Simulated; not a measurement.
# NbRu (P4/mmm): band structure with r2SCAN

Aim: the band structure of NbRu with r2SCAN.

Everything below comes from runs of the program. Logs are shortened: lines on timing, memory, paths and dates and some standing lists are left out, and cuts for length are marked.

### Step 1. Starting point

Symmetry: P4/mmm, No. 123, tetragonal system. Conventional cell: a = 3.000 Å, b = 3.000 Å, c = 3.380 Å, α = 90.00°, β = 90.00°, γ = 90.00°. Around Ru (site symmetry 4/mmm) lie 8 Nb at 2.71 Å and 4 Ru at 3.00 Å. Nb (site symmetry 4/mmm) is surrounded by 8 Ru at 2.71 Å and 4 Nb at 3.00 Å.

### Step 2. Band structure, r2SCAN, spin-orbit coupling, no magnetisation

input.yaml reads:

```yaml
crystal:
  lattice:
    - [3.0, 0.0, 0.0]
    - [0.0, 3.0, 0.0]
    - [0.0, 0.0, 3.38]
  atoms:
    - { symbol: Ru, position: [0.5, 0.5, 0.5] }
    - { symbol: Nb, position: [0.0, 0.0, 0.0] }
hamiltonian:
  xc: r2scan
  pseudopotentials: { kind: paw_fr }
magnetization:
  noncollinear: true
  spin_orbit: true
kpoints:
  mp_grid: { grid: [7, 7, 6] }
  band_path:
    path:
      - [[0.0, 0.0, 0.0], [0.0, 0.5, 0.0], [0.5, 0.5, 0.0], [0.0, 0.0, 0.0], [0.0, 0.0, 0.5], [0.0, 0.5, 0.5], [0.5, 0.5, 0.5], [0.0, 0.0, 0.5]]
      - [[0.0, 0.5, 0.0], [0.0, 0.5, 0.5]]
      - [[0.5, 0.5, 0.0], [0.5, 0.5, 0.5]]
    npoints: 14
scf:
  occupations: { method: fermi_dirac, width: 0.05 }
  n_extra_bands: 6
output:
  forces: true
  stress: true
  eigenvalues: true
  fatbands: true
  write_density: true
  write_potential: true
  elf: true
  volumetric_format: npy
```

Potentials or basis: built-in PAW.

Command:

```bash
$ dft run input.yaml --threads 2 --pin off --max-ram 5632MiB --backend cpu --events-out ev --progress --plain --runs-dir out
```

Log:

```text
Warning: RAYON_NUM_THREADS=2 ignored (pool sized by the plan → 2); use --threads N
scf.n_extra_bands = 6 over 29 filled bands (N_el = 29.0): the run solves 35 bands
Engine: dft, x86_64-unknown-linux-gnu
Pseudopotentials: kind: paw_fr
Pseudopotential: Ru, paw_fr, valence charge 16, recommended cutoff 500 eV (meta_gga), Ru.paw#standard-fr
Pseudopotential: Nb, paw_fr, valence charge 13, recommended cutoff 500 eV (meta_gga), Nb.paw#standard-fr
Functional definition: r2SCAN
  parameter k0 = 0.174
  parameter k1 = 0.065
  parameter a1 = 4.9479
  exchange = r2scan_x(k0 = k0, k1 = k1, a1 = a1)
  correlation = r2scan_c
non-collinear run that drives no moment, with spin-orbit: no starting moment large enough to seed its density (crystal.atoms[].spin), no starting occupations that ask for one, no magnetisation constraint and no magnetic field, so the semilocal B_xc is pinned to zero
Crystal: 2 atoms, lattice volume = 30.420 Å³
Basis set: ecut = 500 eV, 805 PW (Γ), exchange–correlation on 96×96×100 points (64 copies of the dense FFT grid, shifted against one another)
Bands: 35, of which v1, the nominal top of the filled ones, is band 29 counted from 1 (28 counted from 0)
Symmetry: 16 space group operations + 16 with time reversal
Magnetic group: BNS 123.340 (UNI 1000), of the structure as read, at distance tolerance 3.1e-5 Å
k-points: 40 of 294
Projection manifold: j_resolved (fully-relativistic pseudo-atomic orbitals)
Non-local potential: Ru, projectors of the file, l = 0: 3, l = 1: 4, l = 2: 4, l = 3: 2
Non-local potential: Nb, projectors of the file, l = 0: 3, l = 1: 4, l = 2: 4, l = 3: 2
PAW form: soft (Blöchl's): semilocal exchange-correlation on the pseudo side does not see the compensation charge
PAW frozen core: Ru, regenerated for the run's functional (the file was generated under x = pbe(κ = 0.804, μ = 0.2195149727645171), c = pbe(β = 0.06672455060314922))
PAW frozen core: Nb, regenerated for the run's functional (the file was generated under x = pbe(κ = 0.804, μ = 0.2195149727645171), c = pbe(β = 0.06672455060314922))
PAW one-centre angular grid: Ru, 590 points (default); XC on 224 Gauss nodes
PAW one-centre angular grid: Nb, 590 points (default); XC on 160 Gauss nodes
Initial density: superposition of atomic densities (chi_scale 0.1, normalization cell, long waves kept (reshape's long-wave potential 0.00 eV rms))
Initial wavefunctions: pseudopotential atomic-orbital guess
Functional: x = r2scan, c = r2scan; τ floored in thin density (d = 2e-4 eV/Å³)
SCF iter   1: F=—  HF=-10444.256348 eV  |F-HF|=—  |Δ(HF+E_count)|=         —  Δρ=1.53e-1  dr2=8.75e0  dr2_τ=9.24e-2  dr2_m=0.00e0 (ungated)  ethr=3.10e-3  |M|=0.00e0 ∫|m|=0.00e0 μB  |m|>n=0.0e0 m-floor=0.0e0 τ_xc=0.0e0  β_m=0.30  ⟨swp⟩=6.3  Hψ=6182  notcnv=0
preconditioner: auto → none  [metal: Δε(μ)=0.027 eV  Ē_g=4.878 eV  σ=0.050 eV  W_gap=0.13  n_scr=6 (ndim 8)  ℏωp=24.3 eV  f_vac=0.000  D(μ)=2.35/eV (n_scr^D=28)  sad-step TF]
SCF iter   2: F=—  HF=-10443.012981 eV  |F-HF|=—  |Δ(HF+E_count)|=    1.24e0  Δρ=6.78e-2  dr2=1.27e0  dr2_τ=5.05e-2  dr2_m=0.00e0 (ungated)  ethr=3.10e-3  |M|=0.00e0 ∫|m|=0.00e0 μB  |m|>n=0.0e0 m-floor=0.0e0 τ_xc=0.0e0  β_m=0.37  ⟨swp⟩=2.1  Hψ=2947  notcnv=0  defer=16
SCF iter   3: F=—  HF=-10443.000901 eV  |F-HF|=—  |Δ(HF+E_count)|=   1.21e-2  Δρ=5.24e-2  dr2=1.11e0  dr2_τ=3.51e-2  dr2_m=0.00e0 (ungated)  ethr=3.10e-3  |M|=0.00e0 ∫|m|=0.00e0 μB  |m|>n=0.0e0 m-floor=0.0e0 τ_xc=0.0e0  β_m=0.35  ⟨swp⟩=2.2  Hψ=2363  notcnv=0  defer=16
SCF iter   4: F=—  HF=-10442.904767 eV  |F-HF|=—  |Δ(HF+E_count)|=   9.61e-2  Δρ=1.46e-2  dr2=2.37e-2  dr2_τ=8.93e-4  dr2_m=0.00e0 (ungated)  ethr=3.10e-3  |M|=0.00e0 ∫|m|=0.00e0 μB  |m|>n=0.0e0 m-floor=0.0e0 τ_xc=0.0e0  β_m=0.61  ⟨swp⟩=2.2  Hψ=2234  notcnv=0  defer=13
SCF iter   5: F=—  HF=-10442.929815 eV  |F-HF|=—  |Δ(HF+E_count)|=   2.50e-2  Δρ=4.06e-3  dr2=5.26e-3  dr2_τ=1.71e-4  dr2_m=0.00e0 (ungated)  ethr=8.16e-5  |M|=0.00e0 ∫|m|=0.00e0 μB  |m|>n=0.0e0 m-floor=0.0e0 τ_xc=0.0e0  β_m=0.54  ⟨swp⟩=2.2  Hψ=2940  notcnv=0  defer=9
SCF iter   6: F=—  HF=-10442.929562 eV  |F-HF|=—  |Δ(HF+E_count)|=   2.53e-4  Δρ=1.65e-3  dr2=7.24e-4  dr2_τ=1.03e-5  dr2_m=0.00e0 (ungated)  ethr=1.81e-5  |M|=0.00e0 ∫|m|=0.00e0 μB  |m|>n=0.0e0 m-floor=0.0e0 τ_xc=0.0e0  β_m=0.77  ⟨swp⟩=1.4  Hψ=1423  notcnv=0  defer=9
SCF iter   7: F=—  HF=-10442.929503 eV  |F-HF|=—  |Δ(HF+E_count)|=   5.86e-5  Δρ=1.82e-4  dr2=6.79e-6  dr2_τ=1.85e-7  dr2_m=0.00e0 (ungated)  ethr=2.50e-6  |M|=0.00e0 ∫|m|=0.00e0 μB  |m|>n=0.0e0 m-floor=0.0e0 τ_xc=0.0e0  β_m=0.75  ⟨swp⟩=2.2  Hψ=1668  notcnv=0  defer=9
SCF iter   8: F=—  HF=-10442.929505 eV  |F-HF|=—  |Δ(HF+E_count)|=   1.75e-6  Δρ=4.53e-5  dr2=2.18e-7  dr2_τ=1.07e-8  dr2_m=0.00e0 (ungated)  ethr=2.34e-8  |M|=0.00e0 ∫|m|=0.00e0 μB  |m|>n=0.0e0 m-floor=0.0e0 τ_xc=0.0e0  β_m=0.76  ⟨swp⟩=2.0  Hψ=2558  notcnv=0  defer=9
SCF iter   9: F=-10442.929505 eV  HF=-10442.929505 eV  |F-HF|=5.11e-9  |Δ(HF+E_count)|=   1.42e-7  Δρ=5.56e-6  dr2=9.63e-9  dr2_τ=3.00e-10  dr2_m=0.00e0 (ungated)  ethr=3.45e-10  |M|=0.00e0 ∫|m|=0.00e0 μB  |m|>n=0.0e0 m-floor=0.0e0 τ_xc=0.0e0  ⟨swp⟩=10.0  Hψ=9555  notcnv=0
SCF 1 converged in 9 iterations: F = -10442.929505 eV  dr2 = 9.63e-9
NSCF: frozen V_eff on 129 k-points
SCF converged after 9 iterations
Magnetization: |M| = 0.0000 μB,  M = (+0.0000, +0.0000, +0.0000) μB
Absolute magnetization: 0.0000 μB (∫|m|)
  site 0: m = (+0.0000, +0.0000, +0.0000) μB, |m| = 0.0000 μB  (R = 1.12 Å)
  site 1: m = (+0.0000, +0.0000, +0.0000) μB, |m| = 0.0000 μB  (R = 1.12 Å)
Free energy (F): -10442.929505 eV
Harris-Foulkes:  -10442.929505 eV  (|F-HF|=5.11e-9)
Internal energy: -10442.917755 eV  (E = F + TS)
E sigma→0 (E₀):  -10442.923630 eV
Entropy (-TS):   -0.011751 eV (-5.875 meV/atom)
Fermi energy:    21.702215 eV
--- Per-component energies (eV) ---
  E_band       = -140.621124
  E_kinetic    = 911.767136
  E_local      = -2001.366488  (includes V_loc(G=0)·N_el)
  E_nonlocal   = 461.070554
  E_hartree    = 648.529436
  E_xc         = -355.444867
  E_vxc        = -505.882514  (∫ρ·V_xc dr)
  E_paw        = -6557.068864  (= ΣΔE_a)
  E_vpaw       = -337.071298  (= ΣTr[D̂ρ^β])
  E_aug_tail   = 0.000089  (compensation charges beyond the density's cutoff)
  E_vtau       = 33.800161  (kinetic-family band-sum trace: ∫τ·v_τ [+ j·A + Jᵃ·Aᵃ] dr)
  E_ewald      = -3549.901119
  E_core_change = -0.503631  (= ΣΔE_core)
  E_smearing   = -0.011751  (= −TS)
  E_closure    = -0.000000  (closes the sum)
  Σ components = -10442.929505   (vs F -10442.929505, Δ=0.00e0)
--- Forces (eV/Å), atoms counted from 1 ---
  atom   1  Ru     0.00000000     0.00000000     0.00000000
  atom   2  Nb    -0.00000000     0.00000000     0.00000000
  max |Σ_I F_I| component: 2.42e-27 eV/Å
--- Stress (GPa, compression-positive) ---
       12.451239       0.000000       0.000000
        0.000000      12.451239       0.000000
        0.000000       0.000000       4.921401
  P = ⅓ Tr σ = 9.9413 GPa (99.413 kbar)
--- Band table (eV; the first three rows and the last of 40) ---
  k-point 0: bands = ["-53.3516", "-53.3516", "-35.5214", "-35.5214", "-24.8509", "-24.8509", "-21.5589", "-21.5589", "-21.4611", "-21.4611", "-12.0770", "-12.0770", "-10.0179", "-10.0179", "-9.8811", "-9.8811", "13.7769", "13.7769", "15.4609", "15.4609", "15.7439", "15.7439", "19.0932", "19.0932", "19.2048", "19.2048", "20.2318", "20.2318", "22.0000", "22.0000", "23.5495", "23.5495", "25.6537", "25.6537", "25.7628"]
  k-point 1: bands = ["-53.3505", "-53.3505", "-35.5203", "-35.5203", "-24.8513", "-24.8513", "-21.5628", "-21.5628", "-21.4579", "-21.4579", "-12.1013", "-12.1013", "-10.0673", "-10.0673", "-9.8854", "-9.8854", "14.3225", "14.3225", "15.8591", "15.8591", "16.0174", "16.0174", "19.1991", "19.1991", "19.3180", "19.3180", "20.3724", "20.3724", "21.3723", "21.3723", "23.4362", "23.4362", "24.6769", "24.6769", "24.8285"]
  k-point 2: bands = ["-53.3485", "-53.3485", "-35.5180", "-35.5180", "-24.8523", "-24.8523", "-21.5704", "-21.5704", "-21.4517", "-21.4517", "-12.1524", "-12.1524", "-10.1615", "-10.1615", "-9.8940", "-9.8940", "15.7123", "15.7123", "16.7381", "16.7381", "16.7915", "16.7915", "19.5113", "19.5113", "19.6424", "19.6424", "19.9581", "19.9581", "20.7313", "20.7313", "22.7467", "22.7467", "23.0478", "23.0478", "23.1965"]
  k-point 39: bands = ["-53.3158", "-53.3158", "-35.3812", "-35.3812", "-24.9477", "-24.9477", "-21.6451", "-21.6451", "-21.6278", "-21.6278", "-12.4456", "-12.4456", "-10.4838", "-10.4838", "-10.3123", "-10.3123", "17.6734", "17.6734", "17.8130", "17.8130", "18.2382", "18.2382", "18.7061", "18.7061", "18.8445", "18.8445", "18.9596", "18.9596", "21.3827", "21.3827", "22.4718", "22.4718", "24.9790", "24.9790", "25.8133"]
```

It took 55 s on 2 threads of Intel Xeon at 2.50GHz (Skylake/Cascade Lake), shared host; peak memory 0.59 GiB.

Results:

- Free energy: -10442.9295 eV
- Pressure: 9.9 GPa
- Band gap on the k mesh: none (metal or under the smearing width)

Stress tensor (GPa, compression positive):
```
12.45  0.00  0.00
 0.00 12.45  0.00
 0.00  0.00  4.92
```

Levels at the corners of the path, in eV from the Fermi level:
| point | band 27 | band 28 | band 29 | band 30 | band 31 | band 32 | band 33 | band 34 |
| --- | --- | --- | --- | --- | --- | --- | --- | --- |
| Γ | -1.47 | -1.47 | 0.30 | 0.30 | 1.85 | 1.85 | 3.95 | 3.95 |
| X | -2.03 | -2.03 | -1.27 | -1.27 | -1.01 | -1.01 | 0.30 | 0.30 |
| M | 1.42 | 1.42 | 2.08 | 2.08 | 2.11 | 2.11 | 3.00 | 3.00 |
| Γ | -1.47 | -1.47 | 0.30 | 0.30 | 1.85 | 1.85 | 3.95 | 3.95 |
| Z | -1.76 | -1.76 | -0.77 | -0.77 | 0.20 | 0.20 | 0.56 | 0.56 |
| R | 0.76 | 0.76 | 0.92 | 0.92 | 1.05 | 1.05 | 1.21 | 1.21 |
| A | -2.67 | -2.67 | -0.26 | -0.26 | 0.69 | 0.69 | 3.42 | 3.42 |
| Z | -1.76 | -1.76 | -0.77 | -0.77 | 0.20 | 0.20 | 0.56 | 0.56 |
| X | -2.03 | -2.03 | -1.27 | -1.27 | -1.01 | -1.01 | 0.30 | 0.30 |
| R | 0.76 | 0.76 | 0.92 | 0.92 | 1.05 | 1.05 | 1.21 | 1.21 |
| M | 1.42 | 1.42 | 2.08 | 2.08 | 2.11 | 2.11 | 3.00 | 3.00 |
| A | -2.67 | -2.67 | -0.26 | -0.26 | 0.69 | 0.69 | 3.42 | 3.42 |

Caveat: the PAW data sets come from PBE, with cores solved anew for the run's functional, which leaves a small shift of forces and pressure.
